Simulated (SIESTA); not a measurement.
Wanted: the native input for a SIESTA 5.4.2 run.

```yaml
Task: band structure
Functional: PBE
Potentials_or_basis: PseudoDojo 0.4 standard (PBE files)
Basis: DZP (energy shift 0.003 Ry)
Grid_cutoff: 500 Ry
Energy_shift: 0.003 Ry
k_mesh: 8 × 8 × 8
Occupations: fermi-dirac, width 0.05 eV
Spin: no spin polarisation
```

The system is Si.

```
CELL_PARAMETERS angstrom
0.00000 2.72185 2.61298
2.72185 0.00000 2.61298
2.72185 2.72185 0.00000
ATOMIC_POSITIONS crystal
Si 0.50000 0.50000 0.50000
Si 0.75000 0.75000 0.75000
```

The cell isn't the ideal one: cell strained along z.

One way to write it, as run:

Si.fdf

```
SystemName                      Si
SystemLabel                     Si
NumberOfSpecies                 1
NumberOfAtoms                   2
%block ChemicalSpeciesLabel
  1  14 Si
%endblock ChemicalSpeciesLabel
%include structure.fdf

%block kgrid.MonkhorstPack
    8   0   0  0.0
    0   8   0  0.0
    0   0   8  0.0
%endblock kgrid.MonkhorstPack
XC.Functional                   GGA
XC.Authors                      PBE
PAO.BasisSize                   DZP
PAO.EnergyShift                 0.003 Ry
Mesh.Cutoff                     500 Ry
OccupationFunction              FD
ElectronicTemperature           0.05 eV
MaxSCFIterations                120
SCF.MustConverge                false
SCF.Mixer.Method                Pulay
SCF.Mixer.Weight                0.25
SCF.Mixer.History               8
SCF.DM.Tolerance                5.0e-05
SCF.H.Tolerance                 1.0e-03 eV
WriteForces                     true
Charge.Mulliken                 end
BandLinesScale                  ReciprocalLatticeVectors
%block BandLines
    1    0.000000   0.000000   0.000000  \Gamma
   11    0.000000   0.500000   0.500000  X
    6    0.271267   0.500000   0.771267  Y
    3    0.385634   0.385634   0.771267  S
   12    0.000000   0.000000   0.000000  \Gamma
   11   -0.500000  -0.500000   0.000000  Z
    3   -0.385634  -0.385634   0.228733  S1
    7    0.000000   0.000000   0.500000  N
    8   -0.250000   0.250000   0.500000  P
    8   -0.500000  -0.271267   0.228733  Y1
    5   -0.500000  -0.500000   0.000000  Z
    1    0.000000   0.500000   0.500000  X
    6   -0.250000   0.250000   0.500000  P
%endblock BandLines
```

structure.fdf

```
LatticeConstant                 1.0 Ang
%block LatticeVectors
     0.0000000000     2.7218511865     2.6129771390
     2.7218511865     0.0000000000     2.6129771390
     2.7218511865     2.7218511865     0.0000000000
%endblock LatticeVectors
AtomicCoordinatesFormat         Fractional
%block AtomicCoordinatesAndAtomicSpecies
     0.5000000000     0.5000000000     0.5000000000  1  Si
     0.7500000000     0.7500000000     0.7500000000  1  Si
%endblock AtomicCoordinatesAndAtomicSpecies
```

Potentials or basis: PseudoDojo 0.4 standard (PBE files), DZP (energy shift 0.003 Ry).

Run with:

```sh
$ siesta Si.fdf > Si.out 2>&1
```

Results of the run:

```json
{"Pressure": "6.8 GPa", "Band gap on the k mesh": "0.13 eV, indirect (least direct gap 2.30 eV)", "Band gap along the path": "0.09 eV, indirect (least direct gap 2.30 eV)"}
```

Caveat: the basis of atomic orbitals isn't converged, which shifts pressures, moduli and gaps.

Run time: 40 s on 1 thread of Intel(R) Xeon(R) Platinum 8259CL CPU @ 2.50GHz (Skylake/Cascade Lake) (shared host), peak memory 0.27 GiB.
